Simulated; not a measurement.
What does this script print? It uses the program's Python interface.

`POSCAR_tmcusi`
```text
TmCuSi
1.0
   4.12459734    0.00000000    0.00000000
  -2.06229867    3.57200608    0.00000000
   0.00000000    0.00000000    3.61147400
Tm Si Cu
1 1 1
Direct
   0.33333333    0.66666667    0.00000000
   0.00000000    0.00000000    0.50000000
   0.66666667    0.33333333    0.50000000
```

`run_plan.py`:
```python
"""What the engine would do for TmCuSi, without solving."""

from dataclasses import replace

import dft as az
from ase.io import read

atoms = read("POSCAR_tmcusi", format="vasp")
system = az.Crystal.from_ase(atoms).moments(Tm=2)

job = (
    system.calculation()
    .functional("PBEsol")
    .pseudopotentials("paw")
    .kpoints(6, 6, 6)  # sampling of the Brillouin zone
    .occupations("fermi_dirac", width=0.1)
    .spin("collinear")  # two spin channels
)
for repeats in [(1, 1, 1), (2, 1, 1), (2, 2, 1)]:
    told = replace(job, crystal=system.supercell(*repeats)).session().plan(dry_run=True).describe()
    print(repeats, "bands", told.n_bands, "plane waves", tuple(told.n_pw_range), "k-points", len(told.kweights), "grid", tuple(told.fft_dense), "symmetry operations", told.n_sym_ops)
```

```console
$ python run_plan.py
DeckWarning: basis.ecutwfc = 420 eV, auto-derived from the records' recommended cutoffs: set by Tm (normal level)
DeckWarning: where this run starts from atoms, the 4f shell of Tm (site 0, from 0) starts with a moment of 1.50 μB, by Hund's first rule and in the place of the 2.00 μB that the deck gives it, the electrons of either spin spread evenly over its orbitals. The first iterations hold it so, then one of them chooses the [...]
(1, 1, 1) bands 29 plane waves (1009, 1068) k-points 28 grid (30, 30, 25) symmetry operations 12
DeckWarning: where this run starts from atoms, the 4f shell of Tm (site 3, from 0) starts with a moment of 1.50 μB, by Hund's first rule and in the place of the 2.00 μB that the deck gives it, the electrons of either spin spread evenly over its orbitals. The first iterations hold it so, then one of them chooses the [...]
(2, 1, 1) bands 58 plane waves (2039, 2136) k-points 64 grid (60, 30, 25) symmetry operations 8
(2, 2, 1) bands 116 plane waves (4099, 4224) k-points 28 grid (60, 60, 25) symmetry operations 48
```
(Warnings from the package without file and line, shortened, repeats left out.)

The structure comes from a database and needn't be a stable phase.

Run time: the run behind this (3 atoms in its input) needed 1.9 s on one thread of Arm Neoverse V2. The host was shared with other jobs. The program was a development build.
